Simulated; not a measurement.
**Clamped-ion strain scan in TaN**

These are results of DFT PBE, scalar-relativistic, plane waves, PAW, not measurements. Settings: plane waves to 420 eV, k-mesh 18×18×18 (Γ-centred), Gaussian smearing 0.15 eV. Spin–orbit coupling is left out, which can shift energies with elements as heavy as these. No spin polarisation. Energies are free energies at this smearing, counted from the undisturbed cell; pressure is positive in compression.

Zero of the scan (as given, not relaxed at this level; it stands at 14.6 GPa; this rock-salt form isn't the usual structure):

```
Ta N
1.0
     0.00000    2.17900    2.17900
     2.17900    0.00000    2.17900
     2.17900    2.17900    0.00000
Ta N
1 1
Direct
  0.50000 0.50000 0.50000
  0.00000 0.00000 0.00000
```

The cell is strained by ε times the Voigt pattern (1, 1, 0, 0, 0, 0) (xx, yy, zz, yz, xz, xy; engineering shear) with fractional coordinates fixed. The cell is metallic on the mesh throughout. At 15 GPa the given cell is far from its own equilibrium, so these figures belong to a strongly strained crystal.

Question: Over the sampled range (-0.0400 to 0.0400), is the undisturbed cell the lowest point?

Answer: No: the energy is lower at ε = 0.0200, -13.6 in ΔE (meV/atom).

Question: Which end lies higher in energy, -0.0400 or +0.0400?

Answer: -0.0400: 195.5 against 14.2.

The scan:

```
      ε  ΔE (meV/atom)
-0.0400          195.5
-0.0300          121.6
-0.0200           65.5
-0.0100           25.5
 0.0000            0.0
 0.0100          -12.6
 0.0200          -13.6
 0.0300           -4.3
 0.0350            3.9
 0.0400           14.2
```

Run times: 10 of the runs behind this (PBE single point; inputs of 2 atoms) took 4.3 to 18 s of wall time each (median 13 s), on one thread of Intel Xeon Platinum 8259CL (Skylake/Cascade Lake) or Intel Xeon Platinum 8488C (Sapphire Rapids). Launch command: `dft run input.yaml --threads 1 --pin off --max-ram 2560MiB --backend cpu --events-out ev --progress --plain --runs-dir out`. The hosts were shared with other jobs. The program was a development build.
